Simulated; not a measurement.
# MoIr: how the settings move a single-point run

Question: which choices in the input matter for MoIr?

Method: reference: DFT, PBE, all-electron PAW with datasets made for the crystal, scalar-relativistic.

## Step 1: Starting point

Symmetry: Pmma, No. 51, orthorhombic system. The conventional cell has a = 4.429 Å, b = 2.752 Å, c = 4.804 Å, α = 90.00°, β = 90.00°, γ = 90.00°. Mo (site symmetry mm2) has 8 Ir at 2.73 to 2.77 Å and 4 Mo at 2.73 to 2.75 Å as nearest neighbours. Ir (site symmetry mm2) has 8 Mo at 2.73 to 2.77 Å and 4 Ir at 2.73 to 2.75 Å as nearest neighbours.

As a file:

```cif
data_structure
_symmetry_space_group_name_H-M 'P 1'
_symmetry_Int_Tables_number 1
_cell_length_a 4.4290
_cell_length_b 2.7520
_cell_length_c 4.8040
_cell_angle_alpha 90.000
_cell_angle_beta 90.000
_cell_angle_gamma 90.000
_cell_volume 58.55
loop_
_atom_site_label
_atom_site_type_symbol
_atom_site_fract_x
_atom_site_fract_y
_atom_site_fract_z
_atom_site_occupancy
Mo1 Mo 0.25000 0.00000 0.16700 1
Mo2 Mo 0.75000 0.00000 0.83300 1
Ir1 Ir 0.25000 0.50000 0.66700 1
Ir2 Ir 0.75000 0.50000 0.33300 1
```

## Step 2: Reference

input.yaml

```yaml
crystal:
  lattice:
    - [4.429, 0.0, 0.0]
    - [0.0, 2.752, 0.0]
    - [0.0, 0.0, 4.804]
  atoms:
    - { symbol: Mo, position: [0.25, 0.0, 0.167] }
    - { symbol: Mo, position: [0.75, 0.0, 0.833] }
    - { symbol: Ir, position: [0.25, 0.5, 0.667] }
    - { symbol: Ir, position: [0.75, 0.5, 0.333] }
kpoints:
  mp_grid: { grid: [8, 13, 8] }
  band_path:
    path:
      - [0.0, 0.0, 0.0]
      - [0.5, 0.0, 0.0]
      - [0.5, 0.5, 0.0]
      - [0.0, 0.5, 0.0]
      - [0.0, 0.0, 0.0]
      - [0.0, 0.0, 0.5]
      - [0.5, 0.0, 0.5]
      - [0.5, 0.5, 0.5]
      - [0.0, 0.5, 0.5]
    npoints: 8
scf:
  occupations: { method: fermi_dirac, width: 0.03 }
hamiltonian:
  xc: pbe
  pseudopotentials: { kind: all_electron, datasets: crystal }
output:
  forces: true
  stress: true
  eigenvalues: true
  efg: { contact_densities: true }
```

Launch:

```console
dft run input.yaml --threads 1 --pin off --max-ram 3072MiB --backend cpu --events-out ev --progress --plain --runs-dir out
```

## Step 3: Variant: occupations.method gaussian, occupations.width 0.001, xc r2scan

Changes to input.yaml since step 2:

```diff
@@ -25,5 +25,5 @@
 scf:
-  occupations: { method: fermi_dirac, width: 0.03 }
+  occupations: { method: gaussian, width: 0.001 }
 hamiltonian:
-  xc: pbe
+  xc: r2scan
   pseudopotentials: { kind: all_electron, datasets: crystal }
```

What does the calculation give? Wanted: for each run, ending; energy change; pressure; gap; force.

The runs gave:

```tsv
run	ending	energy change	pressure (GPa)	gap (eV)	force (eV/Å)	cycles	time
reference	converged	-	6.9	0.00	0.67	12	2.9 min
1: occupations.method gaussian, occupations.width 0.001, xc r2scan	converged	not comparable	1.8	0.00	0.70	12	4 min
```

Residual by cycle in the longest SCF loop of each run; runs are numbered as in the table. The quantity is the density residual dr2, in eV.

```tsv
cycle	reference	run 1
1	9.94	7.83
2	3.46	2.81
3	0.0841	0.216
4	0.0291	0.0268
5	0.0228	0.0244
6	6.8e-4	6.5e-4
7	8.9e-4	4.1e-4
8	5.0e-4	2.1e-5
9	3.5e-5	6.7e-6
10	7.8e-6	1.3e-6
11	1.4e-7	4.1e-7
12	5.0e-9	2.9e-8
```

After a change of functional the difference of the totals has no physical meaning; the pressure goes from 6.9 to 1.8 GPa and the largest force goes from 0.67 to 0.70 eV/Å. The smearing changed too.

The datasets were made anew for the changed input, so energy differences between these runs can be off by several times the datasets' stated error.

Time and hardware: of two timed runs behind this (inputs of 4 atoms), the shorter needed 2.9 min of wall time and the longer 4 min, on one thread (processor not recorded). The program was a development build.
